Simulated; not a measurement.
SnPt₃: pressure against volume ratio

Plane-wave density functional theory, PAW datasets, Gaussian smearing 0.05 eV: equation of state, the given cell scaled in volume with shape and atoms relaxed at each volume. The results are calculated, by an electronic-structure code.

The cell before it is scaled or strained (space group Pm-3m, No. 221):
```
SnPt3
1.0
      4.0609     0.0000     0.0000
      0.0000     4.0609     0.0000
      0.0000     0.0000     4.0609
Sn Pt
1 3
Direct
  0.00000 0.00000 0.00000
  0.00000 0.50000 0.50000
  0.50000 0.00000 0.50000
  0.50000 0.50000 0.00000
```

Settings of every row: paw set soft_2; functional PBE; spin treatment none; moment partition spheres; spin axis none; wave cutoff 420 eV; k mesh 8x8x8; symmetry use detected.

Atom hubbard u: 0 on all atoms.

Limits: no spin-orbit coupling, which can matter with elements this heavy.

| row | volume ratio | V (Å³/atom) | pressure (GPa) | energy above given cell (meV per atom) |
| --- | --- | --- | --- | --- |
| 1 | 0.945 | 15.821 | 13.002 | 35.03 |
| 2 | 0.96 | 16.073 | 8.977 | 17.85 |
| 3 | 0.98 | 16.407 | 4.175 | 4.21 |
| 4 | 1 | 16.742 | ? | ? |
| 5 | 1.02 | 17.077 | -3.757 | 4.07 |
| 6 | 1.04 | 17.412 | -7.008 | 15.43 |
| 7 | 1.07 | 17.914 | -11.137 | 44.1 |
| 8 | 1.1 | 18.416 | -14.501 | 84.48 |

Question: what pressure should row 4 give?

Worked fit of pressure. Take u = (V_r/V)^(2/3) − 1 with V_r = 17.077 Å³ an atom, which is twice the finite (Eulerian) strain; such expansions in the strain, on which the Birch-Murnaghan equation of state is built, carry the rest volume and the bulk modulus. The shown rows have u = 0.05225, 0.04122, 0.02704, 0, -0.01287, -0.0314, -0.04908. Least squares give pressure = −3.7549 + 265.586 × u + 1001.87 × u² + 1044.6 × u³ GPa; a parabola predicts inner rows, each left out in turn, worse (root mean square 0.038 against 0.0085 GPa). The rows lie off it by -0.004, 0.009, -0.005, -0.002, 0.001, 0.002, -0.001 (root mean square 0.0043 GPa). The pressure vanishes at u = 0.0134, or V = 16.74 Å³ an atom, and there the bulk modulus with shape and atoms relaxed is B = −V dP/dV = (2/3)(1 + u) dP/du = 198 GPa. The withheld row has u = 0.0133, so the fit gives −3.7549 + 265.586 × (0.0133) + 1001.87 × (0.0133)² + 1044.6 × (0.0133)³ = -0.043 GPa.

The calculation gave -0.047 GPa. The fit lies 0.004 GPa (8.5 % of the value, 0.015 % of the column's range) above it; its largest miss of a shown row is 0.009 GPa.

The other values of row 4: energy above given cell 0 meV per atom.

Time and hardware: 8 of the runs behind this (PBE single point; inputs of 4 atoms) took 0.69 to 7.1 s of wall time each (median 0.72 s), on 4 threads of AMD EPYC 9R45 (Zen 5). Launch command: `dft run input.yaml --threads 4 --pin off --max-ram 7168MiB --backend cpu --events-out ev --progress --plain --runs-dir out`. The hosts were shared with other jobs. The program was a development build.
